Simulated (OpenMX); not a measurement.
AlBW:

```
W Al B
1.0
     1.60298   -6.95870    0.00000
     1.60298    6.95870    0.00000
     0.00000    0.00000    3.10445
W Al B
2 2 2
Direct
  0.90958 0.09042 0.25000
  0.09042 0.90958 0.75000
  0.30014 0.69986 0.75000
  0.69986 0.30014 0.25000
  0.46548 0.53452 0.75000
  0.53452 0.46548 0.25000
```

The cell comes from a database or a generator and needn't be the stable form of this composition.

```yaml
Program: OpenMX 3.8.5
Task: single point
Functional: PBE
Potentials_or_basis: OpenMX 2013 PBE set, W7.0-s3p2d2f1, Al7.0-s2p2d1, B7.0-s2p2d1, grid cutoff 400 Ry
k_mesh: 9 × 9 × 9
Occupations: fermi-dirac, width 0.05 eV
Spin: no spin polarisation
```

On this cell: pressure 5.2 GPa; largest force 0.179 eV/Å; band gap on the k mesh none (metal or under the smearing width).

The same run follows on a disturbed copy (atoms moved at random, drawn with an rms of 0.05 Å):

```
CELL_PARAMETERS angstrom
1.60298 -6.95870 0.00000
1.60298 6.95870 0.00000
0.00000 0.00000 3.10445
ATOMIC_POSITIONS crystal
W 0.91777 0.09257 0.24981
W 0.09483 0.91701 0.73923
Al 0.30938 0.70494 0.75921
Al 0.69693 0.30310 0.24769
B 0.45087 0.52257 0.75771
B 0.52258 0.45935 0.26779
```

What changes?

The energy (extrapolated to zero smearing) moves by +23.9 meV/atom; pressure 7.7 GPa; largest force 1.409 eV/Å; band gap on the k mesh none (metal or under the smearing width).

Forces on the atoms (eV/Å):
```
W   -0.542  1.294  0.139
W   -0.520 -0.498  0.865
Al  -0.136  0.584 -0.270
Al   0.156 -0.534  0.048
B    0.557 -0.302  0.064
B    0.484 -0.477 -0.852
```

Caveats: the basis of atomic orbitals isn't converged, which shifts pressures, moduli and gaps.

Run times: of two timed runs behind this (PBE single point; inputs of 6 atoms), the shorter needed 8.3 min of wall time and the longer 8.7 min, on one thread of Arm Neoverse V1. Launch command: `openmx AlBW.dat -nt 1 > AlBW.std`. The hosts were shared with other jobs, which can slow a run.
